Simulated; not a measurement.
# Cu3Au (Auricupride) (Pm-3m): notebook

The runs below take Cu3Au (Auricupride) through band structure, with PBEsol, RPBE.

Everything below comes from runs of the program. Logs are shortened: lines on timing, memory, paths and dates and some standing lists are left out, and cuts for length are marked.

## Step 1: Starting point

It takes space group Pm-3m (No. 221, cubic). The conventional cell has a = 3.740 Å, b = 3.740 Å, c = 3.740 Å, α = 90.00°, β = 90.00°, γ = 90.00°. Au (site symmetry m-3m) is surrounded by 12 Cu at 2.64 Å. Cu (site symmetry 4/mmm) has 4 Au at 2.64 Å and 8 Cu at 2.64 Å as nearest neighbours.

## Step 2: Band structure, PBEsol, spin-orbit coupling, no magnetisation

Contents of input.yaml:

```yaml
crystal:
  lattice:
    - [3.74, 0.0, 0.0]
    - [0.0, 3.74, 0.0]
    - [0.0, 0.0, 3.74]
  atoms:
    - { symbol: Au, position: [0.0, 0.0, 0.0] }
    - { symbol: Cu, position: [0.5, 0.5, 0.0] }
    - { symbol: Cu, position: [0.5, 0.0, 0.5] }
    - { symbol: Cu, position: [0.0, 0.5, 0.5] }
hamiltonian:
  xc: pbesol
  pseudopotentials: { kind: paw_fr }
magnetization:
  noncollinear: true
  spin_orbit: true
kpoints:
  mp_grid: { grid: [5, 5, 5] }
  band_path:
    path:
      - [[0.0, 0.0, 0.0], [0.0, 0.5, 0.0], [0.5, 0.5, 0.0], [0.0, 0.0, 0.0], [0.5, 0.5, 0.5], [0.0, 0.5, 0.0]]
      - [[0.5, 0.5, 0.0], [0.5, 0.5, 0.5]]
    npoints: 14
scf:
  occupations: { method: fermi_dirac, width: 0.05 }
  n_extra_bands: 10
output:
  forces: true
  stress: true
  eigenvalues: true
  fatbands: true
```

Potentials or basis: built-in PAW.

Run with:

```sh
$ dft run input.yaml --threads 2 --pin off --max-ram 5632MiB --backend cpu --events-out ev --progress --plain --runs-dir out
```

The program printed:

```text
Warning: RAYON_NUM_THREADS=2 ignored (pool sized by the plan → 2); use --threads N
scf.n_extra_bands = 10 over 76 filled bands (N_el = 76.0): the run solves 86 bands
Engine: dft, aarch64-unknown-linux-gnu
Pseudopotentials: kind: paw_fr
Pseudopotential: Au, paw_fr, valence charge 19, recommended cutoff 420 eV (normal), Au.paw#standard-fr
Pseudopotential: Cu, paw_fr, valence charge 19, recommended cutoff 420 eV (normal), Cu.paw#standard-fr
Functional definition: PBEsol
  exchange = pbesol_x
  correlation = pbesol_c
non-collinear run that drives no moment, with spin-orbit: no starting moment large enough to seed its density (crystal.atoms[].spin), no starting occupations that ask for one, no magnetisation constraint and no magnetic field, so the semilocal B_xc is pinned to zero
Crystal: 4 atoms, lattice volume = 52.314 Å³
Basis set: ecut = 420 eV, 1021 PW (Γ), exchange–correlation on 50×50×50 points (8 copies of the dense FFT grid, shifted against one another)
Bands: 86, of which v1, the nominal top of the filled ones, is band 76 counted from 1 (75 counted from 0)
Symmetry: 48 space group operations + 48 with time reversal
Magnetic group: BNS 221.93 (UNI 1595), of the structure as read, at distance tolerance 3.7e-5 Å
k-points: 10 of 125
Projection manifold: j_resolved (fully-relativistic pseudo-atomic orbitals)
Non-local potential: Au, projectors of the file, l = 0: 3, l = 1: 4, l = 2: 4, l = 3: 2
Non-local potential: Cu, projectors of the file, l = 0: 3, l = 1: 4, l = 2: 6, l = 3: 2
PAW form: soft (Blöchl's): semilocal exchange-correlation on the pseudo side does not see the compensation charge
PAW frozen core: Au, regenerated for the run's functional, and the local potential with it (the file was generated under x = pbe(κ = 0.804, μ = 0.2195149727645171), c = pbe(β = 0.06672455060314922))
PAW frozen core: Cu, regenerated for the run's functional, and the local potential with it (the file was generated under x = pbe(κ = 0.804, μ = 0.2195149727645171), c = pbe(β = 0.06672455060314922))
PAW one-centre angular grid: Au, 590 points (default); XC on 64 Gauss nodes
PAW one-centre angular grid: Cu, 590 points (default); XC on 64 Gauss nodes
Initial density: superposition of atomic densities (chi_scale 0.1, normalization cell, long waves kept (reshape's long-wave potential 0.00 eV rms))
Initial wavefunctions: pseudopotential atomic-orbital guess
Functional: x = pbesol(κ = 0.804, μ = 0.12345679012345678), c = pbesol(β = 0.046)
SCF iter   1: F=—  HF=-32817.476011 eV  |F-HF|=—  |Δ(HF+E_count)|=         —  Δρ=1.95e-1  dr2=3.28e1  dr2_m=0.00e0 (ungated)  ethr=3.10e-3  |M|=0.00e0 ∫|m|=0.00e0 μB  |m|>n=0.0e0 m-floor=0.0e0 τ_xc=0.0e0  β_m=0.30  ⟨swp⟩=6.6  Hψ=1974  notcnv=0
preconditioner: auto → Kerker (q_TF=auto, 2.904 Å⁻¹)  [metal: Δε(μ)=0.041 eV  Ē_g=8.147 eV  σ=0.050 eV  W_gap=0.20  n_scr=18 (ndim 8)  ℏωp=34.1 eV  f_vac=0.000  D(μ)=1.67/eV (n_scr^D=18)]
spin=Noncollinear: Kerker preconditioning applied to the charge; magnetization (m_x, m_y, m_z) channels mix plain (no charge-response kernel on spin).
SCF iter   2: F=—  HF=-32813.024755 eV  |F-HF|=—  |Δ(HF+E_count)|=    4.45e0  Δρ=1.02e-1  dr2=8.25e0  dr2_m=0.00e0 (ungated)  ethr=3.10e-3  |M|=0.00e0 ∫|m|=0.00e0 μB  |m|>n=0.0e0 m-floor=0.0e0 τ_xc=0.0e0  β_m=0.44  ⟨swp⟩=2.6  Hψ=907  notcnv=0  defer=32
preconditioner: auto → Resta (q_TF=auto, 2.904 Å⁻¹)  ε∞=19.1  [insulator: Δε(μ)=0.171 eV  Ē_g=8.004 eV  σ=0.050 eV  W_gap=0.53  n_scr=18 (ndim 8)  ℏωp=34.1 eV  f_vac=0.000  D(μ)=1.26/eV (n_scr^D=6)  ε∞_Penn≈19.1]
spin=Noncollinear: Resta preconditioning applied to the charge; magnetization (m_x, m_y, m_z) channels mix plain (no charge-response kernel on spin).
SCF iter   3: F=—  HF=-32811.488115 eV  |F-HF|=—  |Δ(HF+E_count)|=    1.54e0  Δρ=2.52e-2  dr2=4.91e-1  dr2_m=0.00e0 (ungated)  ethr=3.10e-3  |M|=0.00e0 ∫|m|=0.00e0 μB  |m|>n=0.0e0 m-floor=0.0e0 τ_xc=0.0e0  β_m=0.48  ⟨swp⟩=2.6  Hψ=756  notcnv=0  defer=32
SCF iter   4: F=—  HF=-32811.425868 eV  |F-HF|=—  |Δ(HF+E_count)|=   6.22e-2  Δρ=3.25e-2  dr2=3.74e-1  dr2_m=0.00e0 (ungated)  ethr=6.46e-4  |M|=0.00e0 ∫|m|=0.00e0 μB  |m|>n=0.0e0 m-floor=0.0e0 τ_xc=0.0e0  β_m=0.49  ⟨swp⟩=2.7  Hψ=709  notcnv=0  defer=34
SCF iter   5: F=—  HF=-32811.365057 eV  |F-HF|=—  |Δ(HF+E_count)|=   6.08e-2  Δρ=9.41e-3  dr2=3.48e-2  dr2_m=0.00e0 (ungated)  ethr=4.92e-4  |M|=0.00e0 ∫|m|=0.00e0 μB  |m|>n=0.0e0 m-floor=0.0e0 τ_xc=0.0e0  β_m=0.71  ⟨swp⟩=2.1  Hψ=875  notcnv=0  defer=34
SCF iter   6: F=—  HF=-32811.367166 eV  |F-HF|=—  |Δ(HF+E_count)|=   2.11e-3  Δρ=3.10e-3  dr2=8.79e-3  dr2_m=0.00e0 (ungated)  ethr=4.58e-5  |M|=0.00e0 ∫|m|=0.00e0 μB  |m|>n=0.0e0 m-floor=0.0e0 τ_xc=0.0e0  β_m=0.86  ⟨swp⟩=2.1  Hψ=806  notcnv=0  defer=34
SCF iter   7: F=—  HF=-32811.365787 eV  |F-HF|=—  |Δ(HF+E_count)|=   1.38e-3  Δρ=1.67e-3  dr2=2.96e-3  dr2_m=0.00e0 (ungated)  ethr=1.16e-5  |M|=0.00e0 ∫|m|=0.00e0 μB  |m|>n=0.0e0 m-floor=0.0e0 τ_xc=0.0e0  β_m=0.82  ⟨swp⟩=1.5  Hψ=457  notcnv=0  defer=34
SCF iter   8: F=—  HF=-32811.365178 eV  |F-HF|=—  |Δ(HF+E_count)|=   6.09e-4  Δρ=3.63e-4  dr2=1.17e-4  dr2_m=0.00e0 (ungated)  ethr=3.89e-6  |M|=0.00e0 ∫|m|=0.00e0 μB  |m|>n=0.0e0 m-floor=0.0e0 τ_xc=0.0e0  β_m=0.91  ⟨swp⟩=2.1  Hψ=605  notcnv=0  defer=34
SCF iter   9: F=—  HF=-32811.365167 eV  |F-HF|=—  |Δ(HF+E_count)|=   1.10e-5  Δρ=4.94e-5  dr2=8.56e-7  dr2_m=0.00e0 (ungated)  ethr=1.54e-7  |M|=0.00e0 ∫|m|=0.00e0 μB  |m|>n=0.0e0 m-floor=0.0e0 τ_xc=0.0e0  β_m=0.94  ⟨swp⟩=2.0  Hψ=632  notcnv=0  defer=34
SCF iter  10: F=—  HF=-32811.365167 eV  |F-HF|=—  |Δ(HF+E_count)|=   3.82e-7  Δρ=1.47e-5  dr2=9.58e-8  dr2_m=0.00e0 (ungated)  ethr=1.32e-10  |M|=0.00e0 ∫|m|=0.00e0 μB  |m|>n=0.0e0 m-floor=0.0e0 τ_xc=0.0e0  β_m=0.97  ⟨swp⟩=9.8  Hψ=2038  notcnv=0
SCF iter  11: F=-32811.365167 eV  HF=-32811.365167 eV  |F-HF|=4.80e-10  |Δ(HF+E_count)|=   1.42e-8  Δρ=4.36e-6  dr2=5.36e-9  dr2_m=0.00e0 (ungated)  ethr=1.26e-10  |M|=0.00e0 ∫|m|=0.00e0 μB  |m|>n=0.0e0 m-floor=0.0e0 τ_xc=0.0e0  ⟨swp⟩=2.0  Hψ=1331  notcnv=0
SCF 1 converged in 11 iterations: F = -32811.365167 eV  dr2 = 5.36e-9
NSCF: frozen V_eff on 86 k-points
SCF converged after 11 iterations
Magnetization: |M| = 0.0000 μB,  M = (+0.0000, +0.0000, +0.0000) μB
Absolute magnetization: 0.0000 μB (∫|m|)
  site 0: m = (+0.0000, +0.0000, +0.0000) μB, |m| = 0.0000 μB  (R = 1.09 Å)
  site 1: m = (+0.0000, +0.0000, +0.0000) μB, |m| = 0.0000 μB  (R = 1.09 Å)
  site 2: m = (+0.0000, +0.0000, +0.0000) μB, |m| = 0.0000 μB  (R = 1.09 Å)
  site 3: m = (+0.0000, +0.0000, +0.0000) μB, |m| = 0.0000 μB  (R = 1.09 Å)
Free energy (F): -32811.365167 eV
Harris-Foulkes:  -32811.365167 eV  (|F-HF|=4.80e-10)
Internal energy: -32811.336757 eV  (E = F + TS)
E sigma→0 (E₀):  -32811.350962 eV
Entropy (-TS):   -0.028410 eV (-7.102 meV/atom)
Fermi energy:    17.998085 eV
--- Per-component energies (eV) ---
  E_band       = -1270.079974
  E_kinetic    = 1504.453108
  E_local      = -14004.853189  (includes V_loc(G=0)·N_el)
  E_nonlocal   = 1242.479502
  E_hartree    = 6161.840474
  E_xc         = -493.913236
  E_vxc        = -621.126353  (∫ρ·V_xc dr)
  E_paw        = -14477.170121  (= ΣΔE_a)
  E_vpaw       = -1714.721042  (= ΣTr[D̂ρ^β])
  E_aug_tail   = 0.001827  (compensation charges beyond the density's cutoff)
  E_ewald      = -12745.112420
  E_core_change = 0.937298  (= ΣΔE_core)
  E_smearing   = -0.028410  (= −TS)
  E_closure    = -0.000000  (closes the sum)
  Σ components = -32811.365167   (vs F -32811.365167, Δ=0.00e0)
--- Forces (eV/Å), atoms counted from 1 ---
  atom   1  Au    -0.00000000     0.00000000     0.00000000
  atom   2  Cu     0.00000000    -0.00000000     0.00000000
  atom   3  Cu     0.00000000    -0.00000000    -0.00000000
  atom   4  Cu     0.00000000     0.00000000    -0.00000000
  max |Σ_I F_I| component: 1.15e-28 eV/Å
--- Stress (GPa, compression-positive) ---
       -3.929267       0.000000       0.000000
        0.000000      -3.929267       0.000000
        0.000000       0.000000      -3.929267
  P = ⅓ Tr σ = -3.9293 GPa (-39.293 kbar)
--- Band table (eV; the first three rows and the last of 10) ---
  k-point 0: bands = ["-94.0822", "-94.0822", "-94.0738", "-94.0738", "-94.0738", "-94.0738", "-87.9340", "-87.9340", "-53.3787", "-53.3787", "-53.3787", "-53.3787", "-53.3510", "-53.3510", "-51.6885", "-51.6885", "-50.7912", "-50.7912", "-50.7861", "-50.7861", "-50.7861", "-50.7861", "-50.7720", "-50.7720", "-50.7455", "-50.7455", "-50.7455", "-50.7455", "-35.0673", "-35.0673", "-35.0673", "-35.0673", "8.2471", "8.2471", "11.2973", "11.2973", "11.2973", "11.2973", "12.3613", "12.3613", "12.3613", "12.3613", "12.7028", "12.7028", "13.4228", "13.4228", "14.7985", "14.7985", "14.7985", "14.7985", "15.0447", "15.0447", "15.8181", "15.8181", "15.8181", "15.8181", "16.3261", "16.3261", "16.3261", "16.3261", "16.3620", "16.3620", "16.4702", "16.4702", "16.5059", "16.5059", "16.5059", "16.5059", "16.7477", "16.7477", "16.7477", "16.7477", "16.9156", "16.9156", "18.7164", "18.7164", "19.3713", "19.3713", "19.3713", "19.3713", "24.0464", "24.0464", "25.5808", "25.5808", "25.5808", "25.5808"]
  k-point 1: bands = ["-94.0815", "-94.0815", "-94.0745", "-94.0745", "-94.0737", "-94.0737", "-87.9340", "-87.9340", "-53.3787", "-53.3787", "-53.3763", "-53.3763", "-53.3532", "-53.3532", "-51.6885", "-51.6885", "-50.7892", "-50.7892", "-50.7842", "-50.7842", "-50.7841", "-50.7841", "-50.7726", "-50.7726", "-50.7498", "-50.7498", "-50.7470", "-50.7470", "-35.0689", "-35.0689", "-35.0673", "-35.0673", "8.7230", "8.7230", "11.4311", "11.4311", "11.4741", "11.4741", "12.4830", "12.4830", "12.4886", "12.4886", "12.8314", "12.8314", "13.5327", "13.5327", "14.7299", "14.7299", "14.8680", "14.8680", "15.0882", "15.0882", "15.6530", "15.6530", "15.7487", "15.7487", "15.8415", "15.8415", "15.8708", "15.8708", "16.1936", "16.1936", "16.2165", "16.2165", "16.2736", "16.2736", "16.2922", "16.2922", "16.5549", "16.5549", "16.5557", "16.5557", "16.7357", "16.7357", "17.1935", "17.1935", "20.2225", "20.2225", "20.6355", "20.6355", "24.6393", "24.6393", "25.4062", "25.4062", "27.8121", "27.8121"]
  k-point 2: bands = ["-94.0798", "-94.0798", "-94.0761", "-94.0761", "-94.0738", "-94.0738", "-87.9339", "-87.9339", "-53.3787", "-53.3787", "-53.3709", "-53.3709", "-53.3584", "-53.3584", "-51.6885", "-51.6885", "-50.7883", "-50.7883", "-50.7795", "-50.7795", "-50.7746", "-50.7746", "-50.7746", "-50.7746", "-50.7610", "-50.7610", "-50.7497", "-50.7497", "-35.0716", "-35.0716", "-35.0674", "-35.0674", "9.9508", "9.9508", "11.6549", "11.6549", "11.6622", "11.6622", "12.4425", "12.4425", "12.7496", "12.7496", "13.1328", "13.1328", "13.8635", "13.8635", "14.5405", "14.5405", "14.6001", "14.6001", "14.7959", "14.7959", "14.8828", "14.8828", "15.3203", "15.3203", "15.4741", "15.4741", "15.5191", "15.5191", "15.8396", "15.8396", "15.8734", "15.8734", "15.8839", "15.8839", "15.9305", "15.9305", "16.0389", "16.0389", "16.2447", "16.2447", "16.5383", "16.5383", "16.6955", "16.6955", "22.4760", "22.4760", "22.9855", "22.9855", "25.0850", "25.0850", "25.1358", "25.1358", "25.5801", "25.5801"]
  k-point 9: bands = ["-94.0771", "-94.0771", "-94.0763", "-94.0763", "-94.0763", "-94.0763", "-87.9339", "-87.9339", "-53.3706", "-53.3706", "-53.3704", "-53.3704", "-53.3678", "-53.3678", "-51.6921", "-51.6921", "-50.7925", "-50.7925", "-50.7866", "-50.7866", "-50.7728", "-50.7728", "-50.7720", "-50.7720", "-50.7521", "-50.7521", "-50.7495", "-50.7495", "-35.0721", "-35.0721", "-35.0719", "-35.0719", "11.2702", "11.2702", "11.3297", "11.3297", "11.8876", "11.8876", "12.6374", "12.6374", "13.3546", "13.3546", "13.5081", "13.5081", "14.6351", "14.6351", "14.8502", "14.8502", "15.0239", "15.0239", "15.0393", "15.0393", "15.1135", "15.1135", "15.2283", "15.2283", "15.3002", "15.3002", "15.5230", "15.5230", "15.6317", "15.6317", "15.7118", "15.7118", "16.2471", "16.2471", "16.3533", "16.3533", "16.4136", "16.4136", "16.4509", "16.4509", "16.5203", "16.5203", "17.6634", "17.6634", "18.0148", "18.0148", "18.0178", "18.0178", "21.2577", "21.2577", "22.4879", "22.4879", "22.5890", "22.5890"]
```

Run time: 72 s. Hardware: 2 threads of Arm Neoverse V2, shared host; peak memory 0.7 GiB.

Results:

* Free energy: -32811.3652 eV
* Pressure: -3.9 GPa
* Band gap on the k mesh: none (metal or under the smearing width)

Levels at the corners of the path, in eV from the Fermi level:
| point | band 72 | band 73 | band 74 | band 75 | band 76 | band 77 | band 78 | band 79 | band 80 | band 81 |
| --- | --- | --- | --- | --- | --- | --- | --- | --- | --- | --- |
| Γ | -1.25 | -1.08 | -1.08 | 0.72 | 0.72 | 1.37 | 1.37 | 1.37 | 1.37 | 6.05 |
| X | -1.85 | -1.46 | -1.46 | -1.31 | -1.31 | 5.30 | 5.30 | 6.10 | 6.10 | 6.56 |
| M | -2.08 | -0.53 | -0.53 | -0.42 | -0.42 | -0.35 | -0.35 | 0.42 | 0.42 | 8.58 |
| Γ | -1.25 | -1.08 | -1.08 | 0.72 | 0.72 | 1.37 | 1.37 | 1.37 | 1.37 | 6.05 |
| R | -1.40 | -1.40 | -1.40 | -1.14 | -1.14 | -0.88 | -0.88 | -0.88 | -0.88 | 2.52 |
| X | -1.85 | -1.46 | -1.46 | -1.31 | -1.31 | 5.30 | 5.30 | 6.10 | 6.10 | 6.56 |
| M | -2.08 | -0.53 | -0.53 | -0.42 | -0.42 | -0.35 | -0.35 | 0.42 | 0.42 | 8.58 |
| R | -1.40 | -1.40 | -1.40 | -1.14 | -1.14 | -0.88 | -0.88 | -0.88 | -0.88 | 2.52 |

Caveat: the PAW data sets come from PBE, with cores solved anew for the run's functional, which leaves a small shift of forces and pressure.

(Part 1 of 2 ends here.)
